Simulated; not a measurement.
## Does relaxation matter for the field gradients of In2O3 with Cd replacing In?

Start: a supercell of In2O3 (corundum type, R-3c) built from a COD entry, with all atoms left at the host's positions.

Space group R3:H (No. 146); a = 10.9740, c = 14.5100 Å, γ = 120.00°.

| site | Wyckoff | site symmetry | x | y | z |
| --- | --- | --- | --- | --- | --- |
| Cd | 3a | 3. | 0.0000 | 0.0000 | 0.3573 |
| In2 | 9b | 1 | 0.1667 | 0.8333 | 0.6906 |
| In5 | 3a | 3. | 0.0000 | 0.0000 | 0.1427 |
| In6 | 9b | 1 | 0.1667 | 0.8333 | 0.4760 |
| In9 | 3a | 3. | 0.0000 | 0.0000 | 0.6427 |
| In10 | 9b | 1 | 0.8333 | 0.1667 | 0.3094 |
| In13 | 3a | 3. | 0.0000 | 0.0000 | 0.8573 |
| In14 | 9b | 1 | 0.8333 | 0.1667 | 0.5240 |
| O17 | 9b | 1 | 0.8157 | 0.9823 | 0.5833 |
| O18 | 9b | 1 | 0.3157 | 0.4823 | 0.5833 |
| O19 | 9b | 1 | 0.1490 | 0.1490 | 0.2500 |
| O20 | 9b | 1 | 0.3157 | 0.9823 | 0.5833 |
| O29 | 9b | 1 | 0.1843 | 0.0177 | 0.4167 |
| O30 | 9b | 1 | 0.6843 | 0.5177 | 0.4167 |
| O31 | 9b | 1 | 0.8510 | 0.8510 | 0.7500 |
| O32 | 9b | 1 | 0.6843 | 0.0177 | 0.4167 |

One atom of each set is listed; the run and its k-mesh use a cell of 40 atoms with edges of 7.97, 7.97, 7.97 Å.

Method: Kohn–Sham DFT, PBE, plane waves and PAW, scalar-relativistic, collinear spin, 420 eV cutoff, Γ-centred 3×3×3 k-points, Fermi–Dirac smearing 0.01 eV. Start moments as typed (μB): 1 on each Cd, none on the rest.

The largest force at the start is 0.98 eV/Å. Relaxing the ions at fixed cell moves them by 0.079 Å at most (atom 37, O) and 0.028 Å rms.

| site | moved (Å) | first shell before | first shell after | V_zz before (10²¹ V/m²) | η before |
| --- | --- | --- | --- | --- | --- |
| Cd | 0.043 | 6 O at 2.12–2.26 Å | 6 O at 2.17–2.33 Å | 3.31 | 0.00 |
| In5 | 0.021 | 6 O at 2.12–2.26 Å | 6 O at 2.12–2.23 Å | 4.71 | 0.00 |
| In6 | 0.013 | 6 O at 2.12–2.26 Å | 6 O at 2.11–2.26 Å | 4.93 | 0.08 |
| In9 | 0.006 | 6 O at 2.12–2.26 Å | 6 O at 2.12–2.25 Å | 4.88 | 0.00 |
| In10 | 0.006 | 6 O at 2.12–2.26 Å | 6 O at 2.11–2.26 Å | 4.80 | 0.05 |
| In14 | 0.016 | 6 O at 2.12–2.26 Å | 6 O at 2.11–2.27 Å | 4.84 | 0.10 |
| O19 | 0.043 | 3 In at 2.12–2.26 Å, 1 Cd at 2.26 Å | 3 In at 2.11–2.23 Å, 1 Cd at 2.33 Å | -4.26 | 0.47 |
| O20 | 0.018 | 4 In at 2.12–2.26 Å | 4 In at 2.12–2.26 Å | -4.53 | 0.59 |
| O29 | 0.079 | 3 In at 2.12–2.26 Å, 1 Cd at 2.12 Å | 3 In at 2.11–2.23 Å, 1 Cd at 2.17 Å | -5.23 | 0.65 |
| O30 | 0.008 | 4 In at 2.12–2.26 Å | 4 In at 2.12–2.27 Å | -4.77 | 0.40 |

(1) What are V_zz and η after the relaxation?

## Answers

(1) 

| site | V_zz after | η after | change of V_zz |
| --- | --- | --- | --- |
| Cd | 3.77 | 0.00 | +0.46 |
| In5 | 4.32 | 0.00 | -0.39 |
| In6 | 4.88 | 0.27 | -0.05 |
| In9 | 4.50 | 0.00 | -0.38 |
| In10 | 4.37 | 0.24 | -0.43 |
| In14 | 5.06 | 0.46 | +0.22 |
| O19 | -3.90 | 0.55 | +0.36 |
| O20 | -4.32 | 0.55 | +0.21 |
| O29 | -4.74 | 0.50 | +0.49 |
| O30 | -4.70 | 0.40 | +0.07 |

The largest change of V_zz is on O29, from -5.23 to -4.74. The whole tensor moves most on In14, by 1.61 along its most changed direction. In per cent, |V_zz| changes by +14 on Cd, -9 to +5 on In, -9 to -1 on O (all sites that start above 2). Where |V_zz| stays above 0.1, η moves most on In14, from 0.10 to 0.46. The table leaves out 6 of the 16 sites, with |V_zz| up to 4.84; their tensors move by 0.28 at most along any direction. The statements above cover all sites.

The defect repeats with the cell of 40 atoms, so it feels its images: sites between two images don't show the values beside a lone defect, and zeros or small values of η there can come from the images' arrangement. In and O carry a gradient in the pure host already, so the values there aren't the defect's effect alone. The defect cell has no gap above 0.1 eV on its mesh, so the values can hang on the smearing and the k-mesh. Without spin–orbit coupling (the program notes it for Cd and In) the gradients can shift by some per cent, and by up to a factor of two, as the program warns. The cell keeps the host's lattice, where the PBE pressure is 9 GPa. The run lost most of its start moments on Cd; a state with other moments may lie lower.
Before: The neighbours have not yet relaxed around the defect (largest force 0.98 eV/Å), so a real crystal will differ.
After: The relaxation keeps the site symmetry 3 of the start, so the impurity can move only along its axis; a distortion that would localise the partly filled state isn't explored.

Of two timed runs behind this (inputs of 40 atoms), the shorter needed 2.3 min of wall time and the longer 7 min, on 4 threads of Arm Neoverse V1. Launch command: `dft run input.yaml --threads 4 --pin off --max-ram 8192MiB --backend cpu --events-out ev --progress --plain --runs-dir out`. The machines were shared with other jobs. The program was a development build.
